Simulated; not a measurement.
Geometry optimisation: input, command and trajectory.

```yaml
crystal:
  lattice:
    - [4.9471609736, 0.0, 0.0]
    - [-2.4735804868, 4.2843670798, 0.0]
    - [0.0, 0.0, 6.2207492056]
  atoms:
    - { symbol: Sc, position: [0.0, 0.0, 0.0] }
    - { symbol: Sc, position: [0.0, 0.0, 0.5] }
    - { symbol: Sc, position: [0.3333333333, 0.6666666667, 0.75] }
    - { symbol: Sc, position: [0.6666666667, 0.3333333333, 0.25] }
    - { symbol: Al, position: [0.3333333333, 0.6666666667, 0.25] }
    - { symbol: Al, position: [0.6666666667, 0.3333333333, 0.75] }
basis:
  ecutwfc: 420
kpoints:
  mp_grid: { grid: [12, 12, 6] }
hamiltonian:
  xc: pbe
scf:
  occupations: { method: gaussian, width: 0.1 }
output:
  forces: true
  stress: true
  eigenvalues: true
  write_density: true
  write_potential: true
  elf: true
  volumetric_format: npy
relax:
  adjacent_minimum: "off"
  f_tol: 0.01
  max_steps: 30
  cell: { stress_tol: 0.1, fix: [volume] }
```

```bash
dft run input.yaml --threads 1 --pin off --max-ram 2560MiB --backend cpu --events-out ev --progress --plain --runs-dir out
```

Computed with DFT PBE, scalar-relativistic, plane waves, PAW.

The volume is held at 1.03 times that of the relaxed cell.

Of 3 frames 3 are shown, positions in Å and forces in eV/Å; the SCF threshold varies from step to step. Steps run on the plane waves of an earlier cell, with a Pulay correction in the pressure. The basis is chosen afresh for the last frame, the zero of the energies, and at times for earlier ones too; energy and pressure step there, also at an unchanged geometry.

```xyz
6
Lattice="4.9472 0.0000 0.0000 -2.4736 4.2844 0.0000 0.0000 0.0000 6.2207" Properties=species:S:1:pos:R:3:forces:R:3 pbc="T T T" step=1 free_energy_over_end_meV_per_atom=0.02 pressure_GPa=-1.97
Sc    0.0000    0.0000    0.0000    0.0000    0.0000    0.0000
Sc    0.0000    0.0000    3.1104    0.0000    0.0000    0.0000
Sc    0.0000    2.8562    4.6656    0.0000    0.0000    0.0000
Sc    2.4736    1.4281    1.5552    0.0000    0.0000    0.0000
Al    0.0000    2.8562    1.5552    0.0000    0.0000    0.0000
Al    2.4736    1.4281    4.6656    0.0000    0.0000    0.0000
6
Lattice="4.9420 0.0000 0.0000 -2.4710 4.2799 0.0000 0.0000 0.0000 6.2339" Properties=species:S:1:pos:R:3:forces:R:3 pbc="T T T" step=2 free_energy_over_end_meV_per_atom=0.00 pressure_GPa=-1.95
Sc    0.0000    0.0000    0.0000    0.0000    0.0000    0.0000
Sc    0.0000    0.0000    3.1169    0.0000    0.0000    0.0000
Sc    0.0000    2.8532    4.6754    0.0000    0.0000    0.0000
Sc    2.4710    1.4266    1.5585    0.0000    0.0000    0.0000
Al    0.0000    2.8532    1.5585    0.0000    0.0000    0.0000
Al    2.4710    1.4266    4.6754    0.0000    0.0000    0.0000
6
Lattice="4.9420 0.0000 0.0000 -2.4710 4.2799 0.0000 0.0000 0.0000 6.2339" Properties=species:S:1:pos:R:3:forces:R:3 pbc="T T T" step=3 free_energy_over_end_meV_per_atom=0.00 pressure_GPa=-1.95
Sc    0.0000    0.0000    0.0000    0.0000    0.0000    0.0000
Sc    0.0000    0.0000    3.1169    0.0000    0.0000    0.0000
Sc    0.0000    2.8532    4.6754    0.0000    0.0000    0.0000
Sc    2.4710    1.4266    1.5585    0.0000    0.0000    0.0000
Al    0.0000    2.8532    1.5585    0.0000    0.0000    0.0000
Al    2.4710    1.4266    4.6754    0.0000    0.0000    0.0000
```

Time: 67 s on 1 thread of Intel(R) Xeon(R) Platinum 8259CL CPU @ 2.50GHz (Skylake/Cascade Lake), with other jobs on the host, peak memory 0.61 GiB.